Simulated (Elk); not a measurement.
S L2,3-edge absorption of PrS

```
Pr S
1.0
     0.00000    2.87000    2.87000
     2.87000    0.00000    2.87000
     2.87000    2.87000    0.00000
Pr S
1 1
Direct
  0.00000 0.00000 0.00000
  0.50000 0.50000 0.50000
```

Atom numbers follow the list: Pr1, S2.

The cell is COD entry 1541612, as deposited and not checked against the literature; nothing was relaxed.

Semilocal functionals without a Hubbard term describe localised f shells poorly; where the shell is localised, the real material differs.

Runs of this kind can end on a higher state of the open shell or of the magnetic order, so this needn't be the ground state of the method.

These are results of Elk 11.2.3 with local patches, DFT, PBE, all-electron APW+lo, Dirac cores, scalar-relativistic bands with second-variational spin-orbit coupling, not measurements.

Sampling and basis: a Γ-centred 10×10×10 k mesh, Fermi–Dirac smearing of 0.272 eV, R·Kmax = 8 on the mean sphere radius, lmax = 10, spin-polarised from start moments Pr1 up, magnetisation along z, ending with a spin moment of 2.24 μB in the cell; Elk's stock basis has no local orbital for empty d or f shells, so empty levels can lie too high; no run of a second program bears this one out, and levels, gaps and moments can depend on Elk's basis and start; Elk's second-variational spin–orbit coupling lacks p1/2 local orbitals, so p splittings of heavy atoms come out low, by 10 to 20 %.

The S 2p shell is put among the bands by a local orbital, and Im ε is summed over dipole transitions between independent particles: no core hole and no many-body shifts, Lorentzian width 0.27 eV, then smoothed by a Gaussian of σ = 0.45 eV. The mean is that of the xx, yy and zz components. Energies count from the threshold (the core level to the lowest empty state), 151 eV on the Kohn–Sham scale; measured edges lie higher. Transitions from the deeper spin–orbit partner start 1.3 eV higher, and overlap the range shown. Heights depend on the basis, and the smearing of the occupations adds weight just under the threshold. Peak positions grow less certain, by 1 to 2 eV, past some 12 eV over an onset, and fine ripples come from the finite k mesh.

Intensity scaled to 100 at the maximum of the mean:

```csv
E − threshold (eV),mean
-1.5,5
-0.9,7
-0.3,10
0.3,16
0.9,22
1.5,30
2.1,39
2.7,52
3.3,64
3.9,78
4.5,88
5.1,85
5.6,73
6.2,59
6.8,48
7.4,43
8.0,42
8.6,45
9.2,50
9.8,55
10.4,59
11.0,57
11.6,55
12.2,65
12.8,84
13.4,98
13.9,99
14.5,94
15.1,85
15.7,74
16.3,69
16.9,68
17.5,68
```

(1) List the distinct peaks of the mean spectrum (prominence of 5 units or more within this range), on the full energy grid.

Answers

(1) 4.7 eV (88), 13.7 eV (100).

Run time: the Elk run behind this (2 atoms in its input) took 13 min of wall time on one thread (processor not recorded).
